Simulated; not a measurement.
A plane-wave DFT run (scalar-relativistic PAW potentials unless the input names others): input and command.

```yaml
crystal:
  lattice:
    - [3.09139, 0.0, 0.0]
    - [0.0, 3.09139, 0.0]
    - [0.0, 0.0, 3.09139]
  atoms:
    - { symbol: Ta, position: [0.5, 0.5, 0.5] }
    - { symbol: Ru, position: [0.0, 0.0, 0.0] }
basis:
  ecutwfc: 420
kpoints:
  mp_grid: { grid: [16, 16, 16] }
hamiltonian:
  xc: pbe
scf:
  occupations: { method: fermi_dirac, width: 0.3 }
  n_extra_bands: 0
  max_iter: 50
output:
  forces: true
  eigenvalues: true
  stress: true
```

```bash
dft run input.yaml --threads 1 --pin off --max-ram 1228MiB --backend cpu --events-out ev --progress --plain --runs-dir out
```

Q: What is wrong with this input?

A: The program refuses it, because of too few bands (scf.n_extra_bands: not typed → 0). Also changed, but not at fault: scf.occupations: {"method": "gaussian", "width": 0.15} → {"method": "fermi_dirac", "width": 0.3}. With the sound run's settings it is accepted.

Abridged log:
```
Error: inconsistent input (scf.n_extra_bands, scf.occupations.method): n_bands = 15 leaves no empty band above the 15 bands per channel that the deck's 29 electrons occupy, and the occupations search for the Fermi level (a smearing at a finite width, or tetrahedra): a level found among occupied bands alone can fill a metal as an insulator; raise scf.n_extra_bands until at least 16 bands are solved (omitted, it auto-derives to 21) (see scf.n_extra_bands in the input reference)
```